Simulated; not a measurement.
Set up this calculation, as the native input.

```yaml
Task: band structure
Functional: r2SCAN
Potentials_or_basis: all-electron LAPW, scalar-relativistic
Cutoff: 128 eV (chosen from the basis error)
Basis_error_allowed: 0.001 eV/atom
k_mesh: 6 × 6 × 6
Occupations: fermi-dirac, width 0.05 eV
Spin: no spin polarisation
```

Crystal: TlI.

```
CELL_PARAMETERS angstrom
4.19800 0.00000 0.00000
0.00000 4.19800 0.00000
0.00000 0.00000 4.19800
ATOMIC_POSITIONS crystal
Tl 0.00000 0.00000 0.00000
I 0.50000 0.50000 0.50000
```

One way to write it, as run:

input.yaml

```yaml
crystal:
  lattice:
    - [4.198, 0.0, 0.0]
    - [0.0, 4.198, 0.0]
    - [0.0, 0.0, 4.198]
  atoms:
    - { symbol: Tl, position: [0.0, 0.0, 0.0] }
    - { symbol: I, position: [0.5, 0.5, 0.5] }
kpoints:
  mp_grid: { grid: [6, 6, 6] }
  band_path:
    path:
      - [0.0, 0.0, 0.0]
      - [0.0, 0.5, 0.0]
      - [0.5, 0.5, 0.0]
      - [0.0, 0.0, 0.0]
      - [0.5, 0.5, 0.5]
      - [0.0, 0.5, 0.0]
    npoints: 8
scf:
  occupations: { method: fermi_dirac, width: 0.05 }
hamiltonian:
  xc: r2scan
  pseudopotentials: { kind: all_electron, lapw: { basis_error: 0.001 } }
output:
  forces: true
  stress: true
  eigenvalues: true
```

Potentials or basis: all-electron LAPW, scalar-relativistic.

The run is started by

```bash
$ dft run input.yaml --threads 1 --pin off --max-ram 3072MiB --backend cpu --events-out ev --progress --plain --runs-dir out
```

It gave:

```json
{
 "Pressure": "0.7 GPa",
 "Band gap on the k mesh": "1.96 eV, indirect (least direct gap 2.41 eV)",
 "Band gap along the path": "1.98 eV, indirect (least direct gap 2.41 eV)"
}
```

Caveat: spin-orbit coupling is left out, which as a rule narrows the gap of such compounds by several tenths of an eV.

It took 19 s on 1 thread of AMD EPYC 7R43 64-Core Processor (Zen 3), on a shared host, peak memory 0.41 GiB.
